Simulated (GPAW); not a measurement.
Runs of GPAW 26.7.0 on SiC (Moissanite). Symmetry: P6_3mc, No. 186, hexagonal system. The conventional cell has a = 3.076 Å, b = 3.076 Å, c = 5.048 Å, α = 90.00°, β = 90.00°, γ = 120.00°. Si (site symmetry 3m) is surrounded by 4 C at 1.87 to 1.94 Å. C (site symmetry 3m) is surrounded by 4 Si at 1.87 to 1.94 Å. 

| task | level | potentials or basis | cell | k mesh | cutoff (eV) | smearing | maxiter | band path | band points | random start of the orbitals | optimizer | grid spacing | other keys | mesh quality | gap on the mesh (eV) | pressure (GPa) | largest force (eV/Å) |
| --- | --- | --- | --- | --- | --- | --- | --- | --- | --- | --- | --- | --- | --- | --- | --- | --- | --- |
| single point | LDA | the program's PAW data sets (release 1.2.1) made for this functional, pw | as given | 8 × 8 × 4 | 600 | fermi-dirac 0.05 eV | 80 | - | - | - | - | - | - | not flagged | 2.47 | -2.6 | 0.75 |
| band structure | PBE | GPAW PAW data sets (gpaw-data 1.2.1), fd | as given | 7 × 7 × 4 | - | fermi-dirac 0.05 eV | 150 | GMKGALHA,LM,KH | 80 | - | - | 0.2 Å | - | not flagged | - | - | 0.79 |
| electron localisation function | WC | PAW data sets generated in the run's folder for this functional, pw | as given | 5 × 5 × 3 | 680 | fermi-dirac 0.01 eV | 150 | - | - | yes | - | - | - | coarse | 2.71 | (c) | 0.75 |
| relaxation of cell and atoms | PBEsol+D3(BJ) | PAW data sets generated in the run's folder for this functional, pw | relaxed | 7 × 7 × 4 | 800 | fermi-dirac 0.05 eV | 150 | - | - | - | FIRE | - | - | not flagged | (a) | -0.2 | 0.02 |
| relaxation of cell and atoms | WC | PAW data sets generated in the run's folder for this functional, pw | relaxed to -1 GPa | 7 × 7 × 4 | 800 | fermi-dirac 0.05 eV | 150 | - | - | - | FIRE | - | - | not flagged | 2.48 | -0.9 | 0.01 |
| phonons | PBEsol+D4 | PAW data sets generated in the run's folder for this functional, pw | relaxed | 10 × 10 × 5 | 680 | fermi-dirac 0.05 eV | 100 | - | - | - | - | - | several, not listed | not flagged | (b) | 0.0 | - |

Alike in all rows: no spin polarisation.

Problem. Estimate the missing entries.

Solution. (a) 2.41; (b) 2.26; (c) 1.5.

Caveats: some runs use coarse meshes; an odd mesh through Γ misses points on the zone boundary, where band edges often lie (some runs); the cutoff is short for stress and forces, so pressures can be off by a GPa or more (some runs); the real-space grid changes only in steps as the cell moves (some runs); the real-space grid adds noise to forces (some runs); the LO-TO splitting is left out (some runs).

Timing: 6 timed runs behind this took 14 s to 19 min of wall time each (median 2.8 min), on one thread of various Arm Neoverse processors. Among them: LDA single point (4 atoms), 15 s; PBE band structure (4 atoms), 78 s; PBEsol+D3(BJ) cell relaxation (4 atoms), 4.3 min; WC cell relaxation (4 atoms), 7.4 min; PBEsol+D4 phonon run, 19 min. Each time covers all that its run computed. The hosts were shared with other jobs.
